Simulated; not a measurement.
# Mg: pressure against volume scale

Periodic Kohn-Sham DFT of a crystal at fixed atoms, scaled to volume_scale times the given cell; pressure positive in compression, energy less spherical unpolarised free atoms, largest_vzz the field gradient of largest size among the nuclei. The results are calculated, by an electronic-structure code.

The cell before it is scaled or strained (space group Im-3m, No. 229):
```
CELL_PARAMETERS angstrom
-1.47650 1.47650 1.47650
1.47650 -1.47650 1.47650
1.47650 1.47650 -1.47650
ATOMIC_POSITIONS crystal
Mg 0.00000 0.00000 0.00000
```

Settings of every row: method frozen-core PAW; functional PBE; relativity scalar; k mesh 16x16x16; filling fermi-dirac; smearing width 0.05 eV; wave cutoff 420 eV; paw set soft_2.

Atom start moment: 0 on all atoms.

Limits: all rows lie far from zero pressure; cell far from its zero-pressure volume.

| row | volume scale | V (Å³/atom) | pressure (GPa) |
| --- | --- | --- | --- |
| 1 | 0.94 | 12.103 | 78.021 |
| 2 | 0.9405 | 12.109 | 77.876 |
| 3 | 0.96 | 12.36 | 72.47 |
| 4 | 0.97 | 12.489 | ? |
| 5 | 0.98 | 12.618 | 67.339 |
| 6 | 1 | 12.875 | 62.59 |
| 7 | 1.01 | 13.004 | 60.348 |
| 8 | 1.02 | 13.133 | 58.189 |
| 9 | 1.03 | 13.262 | 56.109 |
| 10 | 1.04 | 13.39 | 54.106 |
| 11 | 1.06 | 13.648 | 50.314 |

Question: what pressure should row 4 give?

Worked fit of pressure. Take u = (V_r/V)^(2/3) − 1 with V_r = 12.939 Å³ an atom, which is twice the finite (Eulerian) strain; such expansions in the strain, on which the Birch-Murnaghan equation of state is built, carry the rest volume and the bulk modulus. The shown rows have u = 0.04553, 0.04519, 0.03099, 0.01689, 0.00331, -0.00334, -0.00987, -0.0163, -0.02258, -0.03494. Least squares give pressure = 61.469 + 338.318 × u + 549.11 × u² GPa; a straight line predicts inner rows, each left out in turn, worse (root mean square 0.33 against 0.0075 GPa). The rows lie off it by 0.010, -0.003, -0.011, -0.001, -0.005, 0.003, 0.006, 0.009, -0.004, -0.005 (root mean square 0.0065 GPa). The withheld row has u = 0.02388, so the fit gives 61.469 + 338.318 × (0.02388) + 549.11 × (0.02388)² = 69.861 GPa.

The calculation gave 69.855 GPa. The fit lies 0.006 GPa (0.022 % of the column's range) above it; its largest miss of a shown row is 0.011 GPa.

Cost: 11 timed runs behind this took 1.7 s to 1.7 min of wall time each (median 2.1 s), on one thread of Arm Neoverse V1. Launch command: `dft run input.yaml --threads 1 --pin off --max-ram 3072MiB --backend cpu --events-out ev --progress --plain --runs-dir out`. The hosts were shared with other jobs. The program was a development build.
